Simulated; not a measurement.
## SnH4Cl2O2 — 119Sn Mössbauer parameters

Cell: a computed structure from the Materials Project (it need not be an observed phase).

Space group P2_1/c (No. 14); a = 9.2493, b = 7.2235, c = 8.9985 Å, β = 114.21°.

```
site  Wyckoff  site symmetry       x       y       z
  Sn       4e              1  0.6201  0.2448  0.9654
  H5       4e              1  0.8984  0.4698  0.0944
  H9       4e              1  0.9503  0.2993  0.0148
 H13       4e              1  0.0095  0.2487  0.7948
 H17       4e              1  0.1564  0.2087  0.9620
Cl21       4e              1  0.7172  0.0084  0.8156
Cl25       4e              1  0.6924  0.9980  0.1963
 O29       4e              1  0.8935  0.3308  0.0862
 O33       4e              1  0.0677  0.2957  0.9077
```

One atom of each set is listed.

The numbers come from a DFT calculation (r2SCAN, plane waves and PAW, scalar-relativistic, 500 eV cutoff, Γ-centred 3×3×3 k-points, Fermi–Dirac smearing 0.02 eV).

Isomer shifts (against SnO₂) follow from the electron density at the nucleus, δ = α(ρ − ρ₀), with α = 0.093 mm s⁻¹ a₀³ and ρ₀ = 183072.84 a₀⁻³ from a line fitted to 8 measured compounds at this level of theory (rms miss 0.14 mm/s). ΔE_Q = ½eQV_zz(1 + η²/3)^½ with Q = -0.132 b for the 23.9 keV state.

**Question.** Where do the absorption lines lie?

**Answer.** Sn (4 atoms a cell): δ = 3.79, |ΔE_Q| = 1.45 mm/s, a doublet at 3.06 and 4.51 mm/s.

The largest force is 0.8 eV/Å, so the atoms aren't at the calculated equilibrium and relaxing them would move these values. Without spin–orbit coupling (the program notes it for Sn) the gradients can shift by some per cent, and by up to a factor of two, as the program warns. With these PAW files V_zz is typically within 2 to 3 % of all-electron values, but misses above 10 % occur on Sn. Shifts outside the range of the fitted compounds (-0.5 to 3.2 mm/s for Sn) are extrapolations.

Time and hardware: the run behind this (36 atoms in its input) took 2.6 min of wall time on one thread of Arm Neoverse V2. Command: `dft run input.yaml --threads 1 --pin off --max-ram 2560MiB --backend cpu --events-out ev --progress --plain --runs-dir out`. The host was shared with other jobs. The program was a development build.
